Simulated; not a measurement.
Input and command of a plane-wave DFT calculation:

```yaml
crystal:
  lattice:
    - [4.0127069109, 0.0, 0.0]
    - [0.0, 3.9630446966, 0.0]
    - [0.0, 0.0, 3.9630446966]
  atoms:
    - { symbol: Sc, position: [0.0, 0.0, 0.0] }
    - { symbol: F, position: [0.5, 0.0, 0.0] }
    - { symbol: F, position: [0.0, 0.5, 0.0] }
    - { symbol: F, position: [0.0, 0.0, 0.5] }
basis:
  ecutwfc: 420
kpoints:
  mp_grid: { grid: [6, 6, 6] }
hamiltonian:
  xc: lda
scf:
  occupations: { method: gaussian, width: 0.02 }
output:
  forces: true
  stress: true
  eigenvalues: true
  write_density: true
  write_potential: true
  elf: true
  volumetric_format: npy
relax:
  adjacent_minimum: "off"
  f_tol: 0.008
  max_steps: 40
  cell: { stress_tol: 0.015, fix: [a, angles] }
```

```bash
dft run input.yaml --threads 1 --pin off --max-ram 2560MiB --backend cpu --events-out ev --progress --plain --runs-dir out
```

Processor: Arm Neoverse V1, 1 thread, on a host shared with other jobs.

Estimate time, memory and problem size.

About 21 s on 1 thread of Arm Neoverse V1 (shared host), peak memory 0.34 GiB. It solves 20 bands at 40 k points (the mesh reduced by symmetry) with about 1237 plane waves (on the last cell), in 34 SCF iterations over 6 ionic steps.
